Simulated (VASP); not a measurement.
BPO4:

```xyz
6
Lattice="-2.1660 2.1660 3.3200 2.1660 -2.1660 3.3200 2.1660 2.1660 -3.3200" Properties=species:S:1:pos:R:3 pbc="T T T"
P     0.0000    0.0000    0.0000
O     3.2057    0.5978   -0.8698
O     1.5682    1.0397    4.1898
O    -1.0397    1.5682    2.4502
O     0.5978    1.1263    0.8698
B     0.0000    2.1660    1.6600
```

| Item | Value |
| --- | --- |
| Program | VASP 6.6.1 |
| Task | relaxation of cell and atoms |
| Functional | PBE |
| Potentials or basis | VASP PAW PBE potentials, release 64 (P_GW, O_GW, B_GW) |
| Cutoff | 680 eV |
| k mesh | 9 × 9 × 9 |
| Occupations | fermi-dirac, width 0.05 eV |
| Spin | no spin polarisation |

At the start: pressure 9.0 GPa; volume 10.38 Å³/atom.

Q: How do energy, volume and symmetry change on relaxing?

A: Over 18 steps the energy falls by 20.8 meV/atom and the volume is 11.02 Å³/atom (+6.1 %); space group I-4 (No. 82, to 0.05 Å).

The path:
```tsv
step	energy change (eV)	largest force (eV/Å)	pressure (GPa)	volume (Å³)
1	0.0000	1.1711	8.98	62.30
2	0.0888	1.7056	-7.46	67.70
3	-0.1099	0.3100	1.13	64.47
4	-0.1099	0.2904	1.29	64.43
5	-0.1082	0.4831	-2.03	65.33
6	-0.1145	0.1911	-0.28	64.84
7	-0.1189	0.1142	0.02	64.96
8	-0.1207	0.0738	0.36	65.13
9	-0.1208	0.0704	0.27	65.11
10	-0.1218	0.0855	0.20	65.30
11	-0.1220	0.1424	0.14	65.44
12	-0.1224	0.1277	0.07	65.50
13	-0.1234	0.0871	-0.16	65.70
14	-0.1242	0.0573	-0.56	66.09
15	-0.1246	0.0318	-0.28	66.09
16	-0.1248	0.0202	0.02	66.09
17	-0.1248	0.0208	0.04	66.09
18	-0.1248	0.0160	0.06	66.10
```

Final structure:
```
P O B
1.0
    -2.21707    2.21707    3.36182
     2.21707   -2.21707    3.36182
     2.21707    2.21707   -3.36182
P O B
1 4 1
Direct
  0.00000 0.00000 0.00000
  0.00562 0.61354 0.87381
  0.86819 0.99438 0.60792
  0.73973 0.13181 0.12619
  0.38646 0.26027 0.39208
  0.75000 0.25000 0.50000
```

Cost: the PBE cell relaxation behind this (6 atoms in its input) needed 27 min (wall time) on one MPI rank of AMD EPYC 9R14 (Zen 4). The command was `mpirun -np 1 vasp_std > vasp.out`. The host was shared, so the time is rough.
